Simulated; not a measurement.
# MgSe: energies, forces and stress near the listed structure

A set of self-consistent runs on MgSe under further strains and shifts, swapped elements, other functionals, to map its energy surface near the listed cell.

Method: DFT PBE, scalar-relativistic, plane waves, PAW.

## Step 1: The structure to begin with

It takes space group P6_3mc (No. 186, hexagonal). The conventional cell has a = 4.221 Å, b = 4.221 Å, c = 6.817 Å, α = 90.00°, β = 90.00°, γ = 120.00°. Mg (site symmetry 3m) is surrounded by 4 Se at 2.57 to 2.58 Å. Around Se (site symmetry 3m) lie 4 Mg at 2.57 to 2.58 Å.

As a file:

```xyz
4
Lattice="4.2215 0.0000 0.0000 -2.1107 3.6559 0.0000 0.0000 0.0000 6.8167" Properties=species:S:1:pos:R:3 pbc="T T T"
Mg    2.1107    1.2186    3.3969
Mg    0.0000    2.4373    6.8052
Se    2.1107    1.2186    5.9761
Se    0.0000    2.4373    2.5678
```

The structure comes from the Materials Project (structure only).

## Step 2: Substitution of an element, cell strained: Se → Te, first probe

Against the listed cell: Te takes all sites of Se, and lengths are scaled by 1.041 as a first guess of the size; strain xx, yy, zz, yz, xz, xy = -3.5, -3.5, -0.5, +0.0, +0.0, +0.0 %; atoms moved by 0.10 Å root mean square, at most 0.10 Å.

input.yaml reads:

```yaml
crystal:
  lattice:
    - [4.2420636063, 0.0, 0.0]
    - [-2.1210318032, 3.6737348475, 0.0]
    - [0.0, 0.0, 7.0629400286]
  atoms:
    - { symbol: Mg, position: [0.66666667, 0.33333333, 0.4836424235] }
    - { symbol: Mg, position: [0.33333333, 0.66666667, 0.9836424235] }
    - { symbol: Te, position: [0.66666667, 0.33333333, 0.8913575765] }
    - { symbol: Te, position: [0.33333333, 0.66666667, 0.3913575765] }
basis:
  ecutwfc: 420
kpoints:
  mp_grid: { grid: [6, 6, 4] }
hamiltonian:
  xc: pbe
scf:
  occupations: { method: gaussian, width: 0.1 }
output:
  forces: true
  stress: true
  eigenvalues: true
```

Launch:

```console
$ dft run input.yaml --threads 1 --pin off --max-ram 1331MiB --backend cpu --events-out ev --progress --plain --runs-dir out
```

Standard output, cut to the lines that bear on the results:

```text
Warning: RAYON_NUM_THREADS=1 ignored (pool sized by the plan → 1); use --threads N
[...]
Pseudopotentials: kind: paw
Pseudopotential: Mg, paw, valence charge 10, recommended cutoff 420 eV (normal), Mg.paw
Pseudopotential: Te, paw, valence charge 16, recommended cutoff 420 eV (normal), Te.paw
Functional definition: PBE
[...]
Crystal: 4 atoms, lattice volume = 110.070 Å³
Basis set: ecut = 420 eV, 2105 PW (Γ), exchange–correlation on 60×60×96 points (8 copies of the dense FFT grid, shifted against one another)
Bands: 32, of which v1, the nominal top of the filled ones, is band 26 counted from 1 (25 counted from 0)
Symmetry: 12 space group operations
Space group: P63mc (ITA 186), of the structure as read, at distance tolerance 4.8e-5 Å
k-points: 21 of 144 (time reversal used)
[...]
SCF iter   1: F=—  HF=-17809.796566 eV  |F-HF|=—  |Δ(HF+E_count)|=         —  Δρ=7.49e-4  dr2=7.04e-4  ethr=1.77e-3  ⟨swp⟩=8.1  Hψ=3146  notcnv=0
[...]
SCF iter   6: F=-17809.793192 eV  HF=-17809.793192 eV  |F-HF|=9.78e-9  |Δ(HF+E_count)|=   2.61e-8  Δρ=7.07e-6  dr2=4.19e-8  ethr=1.92e-10  ⟨swp⟩=6.4  Hψ=3106  notcnv=0
[...]
SCF converged after 6 iterations
Free energy (F): -17809.793192 eV
[...]
E sigma→0 (E₀):  -17809.793192 eV
Fermi energy:    8.159440 eV
[...]
--- Forces (eV/Å), atoms counted from 1 ---
  atom   1  Mg    -0.00000000    -0.00000000     1.18941341
  atom   2  Mg     0.00000000     0.00000000     1.18941341
  atom   3  Te    -0.00000000     0.00000000    -1.18940306
  atom   4  Te    -0.00000000    -0.00000000    -1.18940306
[...]
--- Stress (GPa, compression-positive) ---
       17.903499      -0.000000       0.000000
        0.000000      17.903499      -0.000000
        0.000000      -0.000000       4.739623
  P = ⅓ Tr σ = 13.5155 GPa (135.155 kbar)
--- Band table (eV; the first three rows and the last of 21) ---
[...]
```

Wall time 2.7 s (1 thread of an x86-64 CPU, shared host); peak memory 0.39 GiB.

## Step 3: One element swapped, cell strained: Se → Te

input.yaml: that of step 2 with these lines changed.

```diff
@@ -17,3 +17,3 @@
 scf:
-  occupations: { method: gaussian, width: 0.1 }
+  occupations: { method: gaussian, width: 0.02 }
 output:
@@ -22 +22,2 @@
   eigenvalues: true
+  populations: true
```

Launch:

```console
$ dft run input.yaml --threads 1 --pin off --max-ram 1331MiB --backend cpu --events-out ev --progress --plain --runs-dir out
```

Standard output, cut to the lines that bear on the results:

```text
Warning: RAYON_NUM_THREADS=1 ignored (pool sized by the plan → 1); use --threads N
[...]
Pseudopotentials: kind: paw
Pseudopotential: Mg, paw, valence charge 10, recommended cutoff 420 eV (normal), Mg.paw
Pseudopotential: Te, paw, valence charge 16, recommended cutoff 420 eV (normal), Te.paw
Functional definition: PBE
[...]
Crystal: 4 atoms, lattice volume = 110.070 Å³
Basis set: ecut = 420 eV, 2105 PW (Γ), exchange–correlation on 60×60×96 points (8 copies of the dense FFT grid, shifted against one another)
Bands: 32, of which v1, the nominal top of the filled ones, is band 26 counted from 1 (25 counted from 0)
Symmetry: 12 space group operations
Space group: P63mc (ITA 186), of the structure as read, at distance tolerance 4.8e-5 Å
k-points: 21 of 144 (time reversal used)
[...]
SCF iter   1: F=—  HF=-17809.796591 eV  |F-HF|=—  |Δ(HF+E_count)|=         —  Δρ=7.46e-4  dr2=7.03e-4  ethr=1.77e-3  ⟨swp⟩=8.7  Hψ=3254  notcnv=0
[...]
SCF iter   6: F=-17809.793192 eV  HF=-17809.793192 eV  |F-HF|=2.21e-8  |Δ(HF+E_count)|=   5.62e-8  Δρ=8.10e-6  dr2=5.24e-8  ethr=1.92e-10  ⟨swp⟩=7.7  Hψ=3298  notcnv=0
[...]
SCF converged after 6 iterations
Free energy (F): -17809.793192 eV
[...]
E sigma→0 (E₀):  -17809.793192 eV
Fermi energy:    8.161299 eV
[...]
--- Forces (eV/Å), atoms counted from 1 ---
  atom   1  Mg    -0.00000000    -0.00000000     1.18941305
  atom   2  Mg     0.00000000     0.00000000     1.18941305
  atom   3  Te    -0.00000000     0.00000000    -1.18940071
  atom   4  Te    -0.00000000    -0.00000000    -1.18940071
[...]
--- Stress (GPa, compression-positive) ---
       17.903489       0.000000       0.000000
        0.000000      17.903489      -0.000000
        0.000000      -0.000000       4.739609
  P = ⅓ Tr σ = 13.5155 GPa (135.155 kbar)
--- Band table (eV; the first three rows and the last of 21) ---
[...]
--- Löwdin populations: 4 sites ---
  site symbol       q [e]
     0     Mg      8.6410
     1     Mg      8.6410
     2     Te     17.2240
     3     Te     17.2240
  spilling = 0.005192 (of n_electrons = 52.000000)
```

It took 3.6 s on 1 thread of an x86-64 CPU, shared host; peak memory 0.39 GiB.

By site:

```csv
atom,Löwdin electrons
Mg1,8.64
Mg2,8.64
Te3,17.22
Te4,17.22
```

The Löwdin counts miss 0.27 of the 52 electrons, which the atomic orbitals do not span, so they are no charges.

## Step 4: A change within a subgroup

What differs from the listed cell: strain xx, yy, zz, yz, xz, xy = +0.8, +2.0, +2.0, +0.0, +0.0, +1.0 %; atoms moved by 0.25 Å root mean square, at most 0.25 Å.

input.yaml reads:

```yaml
crystal:
  lattice:
    - [4.2559143858, 0.0422146721, -0.0004221467]
    - [-2.0913982145, 3.7068482585, -0.0004104293]
    - [-0.0006816718, -0.001158842, 6.9510753384]
  atoms:
    - { symbol: Mg, position: [0.710941711, 0.3904361715, 0.5166408972] }
    - { symbol: Mg, position: [0.3904361715, 0.710941711, 1.0166408972] }
    - { symbol: Se, position: [0.6157156718, 0.2829064457, 0.8583591028] }
    - { symbol: Se, position: [0.2829064457, 0.6157156718, 0.3583591028] }
basis:
  ecutwfc: 420
kpoints:
  mp_grid: { grid: [9, 9, 4] }
hamiltonian:
  xc: pbe
scf:
  occupations: { method: gaussian, width: 0.02 }
output:
  forces: true
  stress: true
  eigenvalues: true
```

Launch:

```console
$ dft run input.yaml --threads 1 --pin off --max-ram 1331MiB --backend cpu --events-out ev --progress --plain --runs-dir out
```

Standard output, cut to the lines that bear on the results:

```text
Warning: crystal.lattice misses the space group found at crystal.symmetry.tolerance 1.0e-5 in a digit that the deck types, which is why this is a warning: making the lattice exact moves one of its numbers by a whole unit of that number's last typed decimal, or more. The operation that it [...]
Warning: RAYON_NUM_THREADS=1 ignored (pool sized by the plan → 1); use --threads N
[...]
Pseudopotentials: kind: paw
Pseudopotential: Mg, paw, valence charge 10, recommended cutoff 420 eV (normal), Mg.paw
Pseudopotential: Se, paw, valence charge 16, recommended cutoff 420 eV (normal), Se.paw
Functional definition: PBE
[...]
Crystal: 4 atoms, lattice volume = 110.274 Å³
Basis set: ecut = 420 eV, 2149 PW (Γ), exchange–correlation on 60×60×96 points (8 copies of the dense FFT grid, shifted against one another)
Bands: 32, of which v1, the nominal top of the filled ones, is band 26 counted from 1 (25 counted from 0)
Symmetry: 2 space group operations
Space group: Cc (ITA 9), of the structure as read, at distance tolerance 4.8e-5 Å
k-points: 95 of 324 (time reversal used)
[...]
SCF iter   1: F=—  HF=-14790.042275 eV  |F-HF|=—  |Δ(HF+E_count)|=         —  Δρ=8.31e-4  dr2=1.26e-3  ethr=1.77e-3  ⟨swp⟩=6.7  Hψ=13783  notcnv=0
[...]
SCF iter   6: F=-14790.041404 eV  HF=-14790.041404 eV  |F-HF|=1.30e-8  |Δ(HF+E_count)|=   7.82e-9  Δρ=3.56e-6  dr2=1.74e-8  ethr=1.87e-10  ⟨swp⟩=6.3  Hψ=11898  notcnv=0
[...]
SCF converged after 6 iterations
Free energy (F): -14790.041404 eV
[...]
E sigma→0 (E₀):  -14790.041404 eV
Fermi energy:    5.165689 eV
[...]
--- Forces (eV/Å), atoms counted from 1 ---
  atom   1  Mg    -0.94080382    -0.63696128    -0.75733193
  atom   2  Mg    -0.08122279    -1.13324063    -0.75733194
  atom   3  Se     0.08101916     1.13340880     0.75732350
  atom   4  Se     0.94105127     0.63686901     0.75732348
[...]
--- Stress (GPa, compression-positive) ---
       -0.079672       0.199130      -1.890466
        0.199130       0.150264      -3.274384
       -1.890465      -3.274382       4.996251
  P = ⅓ Tr σ = 1.6889 GPa (16.889 kbar)
--- Band table (eV; the first three rows and the last of 95) ---
[...]
```

Run time: 11 s. Hardware: 1 thread of an x86-64 CPU, shared host; peak memory 0.54 GiB.

Sizes of the forces (eV/Å): Mg1 1.37, Mg2 1.37, Se3 1.37, Se4 1.37.

## Step 5: Substitution of an element, cell strained: Se → S, first probe

Against the listed cell: S takes all sites of Se, and lengths are scaled by 0.966 as a first guess of the size; strain xx, yy, zz, yz, xz, xy = -2.5, -2.5, -2.5, +0.0, +0.0, +0.0 %.

input.yaml reads:

```yaml
crystal:
  lattice:
    - [3.9753876997, 0.0, 0.0]
    - [-1.9876938499, 3.4427867379, 0.0]
    - [0.0, 0.0, 6.4193548935]
  atoms:
    - { symbol: Mg, position: [0.66666667, 0.33333333, 0.49831224] }
    - { symbol: Mg, position: [0.33333333, 0.66666667, 0.99831224] }
    - { symbol: S, position: [0.66666667, 0.33333333, 0.87668776] }
    - { symbol: S, position: [0.33333333, 0.66666667, 0.37668776] }
basis:
  ecutwfc: 420
kpoints:
  mp_grid: { grid: [6, 6, 4] }
hamiltonian:
  xc: pbe
scf:
  occupations: { method: gaussian, width: 0.1 }
output:
  forces: true
  stress: true
  eigenvalues: true
```

Launch:

```console
$ dft run input.yaml --threads 1 --pin off --max-ram 1331MiB --backend cpu --events-out ev --progress --plain --runs-dir out
```

Standard output, cut to the lines that bear on the results:

```text
Warning: RAYON_NUM_THREADS=1 ignored (pool sized by the plan → 1); use --threads N
[...]
Pseudopotentials: kind: paw
Pseudopotential: Mg, paw, valence charge 10, recommended cutoff 420 eV (normal), Mg.paw
Pseudopotential: S, paw, valence charge 6, recommended cutoff 420 eV (normal), S.paw
Functional definition: PBE
[...]
Crystal: 4 atoms, lattice volume = 87.858 Å³
Basis set: ecut = 420 eV, 1761 PW (Γ), exchange–correlation on 54×54×90 points (8 copies of the dense FFT grid, shifted against one another)
Bands: 20, of which v1, the nominal top of the filled ones, is band 16 counted from 1 (15 counted from 0)
Symmetry: 12 space group operations
Space group: P63mc (ITA 186), of the structure as read, at distance tolerance 4.4e-5 Å
k-points: 21 of 144 (time reversal used)
[...]
SCF iter   6: F=-5657.432991 eV  HF=-5657.432991 eV  |F-HF|=5.13e-10  |Δ(HF+E_count)|=   5.11e-9  Δρ=2.09e-6  dr2=2.00e-9  ethr=3.13e-10  ⟨swp⟩=5.8  Hψ=1830  notcnv=0
[...]
SCF converged after 6 iterations
Free energy (F): -5657.432991 eV
[...]
E sigma→0 (E₀):  -5657.432991 eV
Fermi energy:    5.298730 eV
[...]
--- Forces (eV/Å), atoms counted from 1 ---
  atom   1  Mg     0.00000000     0.00000000    -0.02991838
  atom   2  Mg     0.00000000    -0.00000000    -0.02991838
  atom   3  S     -0.00000000     0.00000000     0.02990951
  atom   4  S      0.00000000    -0.00000000     0.02990951
[...]
--- Stress (GPa, compression-positive) ---
        3.219793       0.000000       0.000000
        0.000000       3.219793       0.000000
        0.000000       0.000000       2.909941
  P = ⅓ Tr σ = 3.1165 GPa (31.165 kbar)
--- Band table (eV; the first three rows and the last of 21) ---
  k-point 0: bands = ["-70.2757", "-70.2756", "-37.0345", "-37.0313", "-37.0304", "-37.0304", "-37.0299", "-37.0299", "-7.9822", "-7.2180", "0.1760", "2.9950", "2.9950", "3.4034", "3.4034", "3.4644", "7.1330", "8.3909", "11.1256", "11.1256"]
[...]
```

Wall time 1.8 s (1 thread of an x86-64 CPU, shared host); peak memory 0.39 GiB.

## Step 6: One element swapped, cell strained: Se → S

input.yaml: that of step 5 with these lines changed.

```diff
@@ -13,3 +13,3 @@
 kpoints:
-  mp_grid: { grid: [6, 6, 4] }
+  mp_grid: { grid: [9, 9, 4] }
 hamiltonian:
@@ -17,3 +17,3 @@
 scf:
-  occupations: { method: gaussian, width: 0.1 }
+  occupations: { method: gaussian, width: 0.02 }
 output:
```

Launch:

```console
$ dft run input.yaml --threads 1 --pin off --max-ram 1331MiB --backend cpu --events-out ev --progress --plain --runs-dir out
```

Standard output, cut to the lines that bear on the results:

```text
Warning: RAYON_NUM_THREADS=1 ignored (pool sized by the plan → 1); use --threads N
[...]
Pseudopotentials: kind: paw
Pseudopotential: Mg, paw, valence charge 10, recommended cutoff 420 eV (normal), Mg.paw
Pseudopotential: S, paw, valence charge 6, recommended cutoff 420 eV (normal), S.paw
Functional definition: PBE
[...]
Crystal: 4 atoms, lattice volume = 87.858 Å³
Basis set: ecut = 420 eV, 1761 PW (Γ), exchange–correlation on 54×54×90 points (8 copies of the dense FFT grid, shifted against one another)
Bands: 20, of which v1, the nominal top of the filled ones, is band 16 counted from 1 (15 counted from 0)
Symmetry: 12 space group operations
Space group: P63mc (ITA 186), of the structure as read, at distance tolerance 4.4e-5 Å
k-points: 36 of 324 (time reversal used)
[...]
SCF iter   6: F=-5657.433482 eV  HF=-5657.433482 eV  |F-HF|=1.33e-8  |Δ(HF+E_count)|=   1.02e-7  Δρ=5.33e-6  dr2=2.15e-8  ethr=3.13e-10  ⟨swp⟩=5.1  Hψ=2998  notcnv=0
[...]
SCF converged after 6 iterations
Free energy (F): -5657.433482 eV
[...]
E sigma→0 (E₀):  -5657.433482 eV
Fermi energy:    5.298429 eV
[...]
--- Forces (eV/Å), atoms counted from 1 ---
  atom   1  Mg     0.00000000     0.00000000    -0.02975812
  atom   2  Mg     0.00000000    -0.00000000    -0.02975812
  atom   3  S     -0.00000000     0.00000000     0.02973683
  atom   4  S      0.00000000    -0.00000000     0.02973683
[...]
--- Stress (GPa, compression-positive) ---
        3.215543       0.000000       0.000000
        0.000000       3.215543       0.000000
        0.000000       0.000000       2.912942
  P = ⅓ Tr σ = 3.1147 GPa (31.147 kbar)
--- Band table (eV; the first three rows and the last of 36) ---
  k-point 0: bands = ["-70.2756", "-70.2755", "-37.0344", "-37.0313", "-37.0303", "-37.0303", "-37.0298", "-37.0298", "-7.9826", "-7.2184", "0.1758", "2.9946", "2.9946", "3.4030", "3.4030", "3.4641", "7.1328", "8.3908", "11.1255", "11.1255"]
[...]
```

Run time: 2.8 s. Hardware: 1 thread of an x86-64 CPU, shared host; peak memory 0.41 GiB.

## Step 7: A distortion that keeps the symmetry

The change: strain xx, yy, zz, yz, xz, xy = +2.1, +2.1, +8.1, +0.0, +0.0, +0.0 %; atoms moved by 0.06 Å root mean square, at most 0.06 Å.

input.yaml reads:

```yaml
crystal:
  lattice:
    - [4.3116799676, 0.0, 0.0]
    - [-2.1558399839, 3.734024385, 0.0]
    - [0.0, 0.0, 7.3713941598]
  atoms:
    - { symbol: Mg, position: [0.66666667, 0.33333333, 0.4895103501] }
    - { symbol: Mg, position: [0.33333333, 0.66666667, 0.9895103501] }
    - { symbol: Se, position: [0.66666667, 0.33333333, 0.8854896499] }
    - { symbol: Se, position: [0.33333333, 0.66666667, 0.3854896499] }
basis:
  ecutwfc: 420
kpoints:
  mp_grid: { grid: [9, 9, 4] }
hamiltonian:
  xc: pbe
scf:
  occupations: { method: gaussian, width: 0.02 }
output:
  forces: true
  stress: true
  eigenvalues: true
```

Launch:

```console
$ dft run input.yaml --threads 1 --pin off --max-ram 1331MiB --backend cpu --events-out ev --progress --plain --runs-dir out
```

Standard output, cut to the lines that bear on the results:

```text
Warning: RAYON_NUM_THREADS=1 ignored (pool sized by the plan → 1); use --threads N
[...]
Pseudopotentials: kind: paw
Pseudopotential: Mg, paw, valence charge 10, recommended cutoff 420 eV (normal), Mg.paw
Pseudopotential: Se, paw, valence charge 16, recommended cutoff 420 eV (normal), Se.paw
Functional definition: PBE
[...]
Crystal: 4 atoms, lattice volume = 118.679 Å³
Basis set: ecut = 420 eV, 2311 PW (Γ), exchange–correlation on 60×60×100 points (8 copies of the dense FFT grid, shifted against one another)
Bands: 32, of which v1, the nominal top of the filled ones, is band 26 counted from 1 (25 counted from 0)
Symmetry: 12 space group operations
Space group: P63mc (ITA 186), of the structure as read, at distance tolerance 4.9e-5 Å
k-points: 36 of 324 (time reversal used)
[...]
SCF iter   1: F=—  HF=-14790.563235 eV  |F-HF|=—  |Δ(HF+E_count)|=         —  Δρ=8.01e-4  dr2=1.47e-3  ethr=1.77e-3  ⟨swp⟩=6.6  Hψ=5067  notcnv=0
[...]
SCF iter   6: F=-14790.562016 eV  HF=-14790.562016 eV  |F-HF|=1.50e-8  |Δ(HF+E_count)|=   1.09e-7  Δρ=4.51e-6  dr2=2.46e-8  ethr=1.82e-10  ⟨swp⟩=6.5  Hψ=4621  notcnv=0
[...]
SCF converged after 6 iterations
Free energy (F): -14790.562016 eV
[...]
E sigma→0 (E₀):  -14790.562016 eV
Fermi energy:    4.262975 eV
[...]
--- Forces (eV/Å), atoms counted from 1 ---
  atom   1  Mg     0.00000000     0.00000000     0.38409789
  atom   2  Mg    -0.00000000    -0.00000000     0.38409789
  atom   3  Se     0.00000000     0.00000000    -0.38417769
  atom   4  Se    -0.00000000    -0.00000000    -0.38417769
[...]
--- Stress (GPa, compression-positive) ---
       -1.637523       0.000000       0.000000
        0.000000      -1.637523      -0.000000
        0.000000       0.000000      -5.192702
  P = ⅓ Tr σ = -2.8226 GPa (-28.226 kbar)
--- Band table (eV; the first three rows and the last of 36) ---
[...]
```

Wall time 4.9 s (1 thread of an x86-64 CPU, shared host); peak memory 0.43 GiB.

## Step 8: Functional and cell changed: PBEsol

What differs from the listed cell: strain xx, yy, zz, yz, xz, xy = +1.6, +1.6, +10.6, +0.0, +0.0, +0.0 %; atoms moved by 0.25 Å root mean square, at most 0.25 Å.

input.yaml reads:

```yaml
crystal:
  lattice:
    - [4.2891373327, 0.0, 0.0]
    - [-2.1445686664, 3.7145018905, 0.0]
    - [0.0, 0.0, 7.5394944215]
  atoms:
    - { symbol: Mg, position: [0.66666667, 0.33333333, 0.5349867814] }
    - { symbol: Mg, position: [0.33333333, 0.66666667, 1.0349867814] }
    - { symbol: Se, position: [0.66666667, 0.33333333, 0.8400132186] }
    - { symbol: Se, position: [0.33333333, 0.66666667, 0.3400132186] }
basis:
  ecutwfc: 420
kpoints:
  mp_grid: { grid: [9, 9, 4] }
hamiltonian:
  xc: pbesol
scf:
  occupations: { method: gaussian, width: 0.02 }
output:
  forces: true
  stress: true
  eigenvalues: true
```

Launch:

```console
$ dft run input.yaml --threads 1 --pin off --max-ram 1331MiB --backend cpu --events-out ev --progress --plain --runs-dir out
```

Standard output, cut to the lines that bear on the results:

```text
Warning: RAYON_NUM_THREADS=1 ignored (pool sized by the plan → 1); use --threads N
[...]
Pseudopotentials: kind: paw
Pseudopotential: Mg, paw, valence charge 10, recommended cutoff 420 eV (normal), Mg.paw
Pseudopotential: Se, paw, valence charge 16, recommended cutoff 420 eV (normal), Se.paw
Functional definition: PBEsol
[...]
Crystal: 4 atoms, lattice volume = 120.119 Å³
Basis set: ecut = 420 eV, 2335 PW (Γ), exchange–correlation on 60×60×108 points (8 copies of the dense FFT grid, shifted against one another)
Bands: 32, of which v1, the nominal top of the filled ones, is band 26 counted from 1 (25 counted from 0)
Symmetry: 12 space group operations
Space group: P63mc (ITA 186), of the structure as read, at distance tolerance 4.9e-5 Å
k-points: 36 of 324 (time reversal used)
[...]
SCF iter   1: F=—  HF=-14676.013338 eV  |F-HF|=—  |Δ(HF+E_count)|=         —  Δρ=2.18e-3  dr2=9.67e-3  ethr=1.77e-3  ⟨swp⟩=6.7  Hψ=5266  notcnv=0  defer=1
[...]
SCF iter   7: F=-14676.010498 eV  HF=-14676.010498 eV  |F-HF|=8.13e-9  |Δ(HF+E_count)|=   2.38e-7  Δρ=1.45e-6  dr2=2.88e-9  ethr=1.92e-10  ⟨swp⟩=7.1  Hψ=4314  notcnv=0
[...]
SCF converged after 7 iterations
Free energy (F): -14676.010498 eV
[...]
E sigma→0 (E₀):  -14676.010498 eV
Fermi energy:    4.048711 eV
[...]
--- Forces (eV/Å), atoms counted from 1 ---
  atom   1  Mg     0.00000000     0.00000000    -2.80634276
  atom   2  Mg    -0.00000000    -0.00000000    -2.80634276
  atom   3  Se     0.00000000     0.00000000     2.80633720
  atom   4  Se    -0.00000000    -0.00000000     2.80633720
[...]
--- Stress (GPa, compression-positive) ---
       -4.744015       0.000000       0.000000
       -0.000000      -4.744015       0.000000
        0.000000       0.000000       2.066150
  P = ⅓ Tr σ = -2.4740 GPa (-24.740 kbar)
--- Band table (eV; the first three rows and the last of 36) ---
[...]
```

It took 5.7 s on 1 thread of an x86-64 CPU, shared host; peak memory 0.43 GiB.

## Step 9: Summary of results

| step | case | energy (meV/atom) | pressure (GPa) | largest force (eV/Å) | gap on the mesh (eV) |
| --- | --- | --- | --- | --- | --- |
| 3 | one element swapped, cell strained: Se → Te | n/a | 13.5 | 1.19 | 2.82 |
| 4 | a change within a subgroup | +0.0 | 1.7 | 1.37 | 2.02 |
| 6 | one element swapped, cell strained: Se → S | n/a | 3.1 | 0.03 | 3.67 |
| 7 | a distortion that keeps the symmetry | -130.2 | -2.8 | 0.38 | 2.12 |
| 8 | functional and cell changed: PBEsol | n/a | -2.5 | 2.81 | 1.37 |

Energies are counted from step 4, with the smearing taken to zero. Other atoms or functionals have another zero of energy (n/a). 

Among the distorted cells of the listed formula and level the largest force, 1.37 eV/Å, comes in step 4, shared by 4 atoms. Among the distorted cells of the listed formula and level the gap runs from 2.02 eV to 2.12 eV. These runs have no spin-orbit coupling; with Te it would split and shift bands.

These are semilocal Kohn-Sham gaps, which aren't the measured quantity. Such gaps usually fall short of the measured ones; spin-orbit coupling, left out here, narrows gaps with Te, so the two errors partly cancel.
